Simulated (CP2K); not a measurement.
Runs of CP2K 2026.2 on SnS. It takes space group Cmcm (No. 63, orthorhombic). The conventional cell has a = 4.148 Å, b = 11.480 Å, c = 4.177 Å, α = 90.00°, β = 90.00°, γ = 90.00°. Around Sn (site symmetry m2m) lie 5 S at 2.63 to 2.96 Å. S (site symmetry m2m) has 5 Sn at 2.63 to 2.96 Å as nearest neighbours. Measurements of this composition are mostly on another form, of space group No. 62.

```tsv
level	potentials or basis	spin	smearing	EPS_DEFAULT	NGRIDS	points a segment of the path (NPOINTS)	bands added on the path	soc after scf	gap on the mesh (eV)	pressure (GPa)	largest force (eV/Å)
PBE	GTH_SOC_POTENTIALS Sn GTH-PBE-q4, S GTH-PBE-q6; TZVP-MOLOPT-PBE-GTH basis	SOC, no magnetisation	fermi-dirac 0.05 eV	1.0E-9	5	6	6	yes	-	-0.4	(b)
TB-mBJ	POTENTIAL_UZH Sn GTH-PBE-q4, S GTH-PBE-q6; TZVP-MOLOPT-PBE-GTH basis	off	fermi-dirac 0.05 eV	1.0E-9	5	6	4	-	1.01	-	-
PBE	POTENTIAL_UZH Sn GTH-PBE-q4, S GTH-PBE-q6; TZVP-MOLOPT-PBE-GTH basis	off	fermi-dirac 0.0259 eV	1.0E-10	4	10	4	-	0.85	-0.3	0.32
r2SCAN	POTENTIAL_UZH Sn GTH-SCAN-q4, S GTH-SCAN-q6; TZVP-MOLOPT-SCAN-GTH basis	off	fermi-dirac 0.05 eV	1.0E-9	4	8	6	-	(a)	-4.5	0.75
PBEsol	POTENTIAL_UZH Sn GTH-PBE-q4, S GTH-PBE-q6; TZVP-MOLOPT-PBE-GTH basis	off	fermi-dirac 0.05 eV	1.0E-10	5	10	2	-	0.75	-1.9	0.26
LDA	GTH_POTENTIALS Sn GTH-PADE-q4, S GTH-PADE-q6; TZVP-MOLOPT-PBE-GTH basis	off	fermi-dirac 0.05 eV	1.0E-10	4	8	6	-	-	-5.4	0.60
```

Alike in all rows: task band structure; cell as given; k mesh 7 × 7 × 7.

**Question.** Fill in the values left out.

**Answer.** (a) 0.95; (b) 0.33.

Caveats: the cell was measured hot, at 905 K; the basis of atomic orbitals isn't converged, which shifts pressures, moduli and gaps; spin-orbit coupling is left out, which moves the levels of the heavy elements (some runs); the mesh misses the band edges, which the band path finds closer together (some runs); the potentials were made for another functional, which shifts forces and pressure (some runs); this is a model potential without an energy functional, so only levels have meaning (some runs).

A k mesh can miss the band edges, and rows without SOC leave out spin-orbit coupling on Sn.

Wall-clock times with 4 atoms in the input: PBE band structure, 22 s; LDA band structure, 23 s; PBEsol band structure, 23 s; PBE band structure with spin-orbit coupling, 32 s; r2SCAN band structure, 45 s; TB-mBJ band structure, 2.3 min. They ran on 2 threads of AMD EPYC 9R14 (Zen 4). Launch command: `OMP_NUM_THREADS=2 cp2k.psmp -i sns_bands.inp -o sns_bands.out`. The times give a sense of scale, and aren't a controlled comparison. The hosts were shared with other jobs.
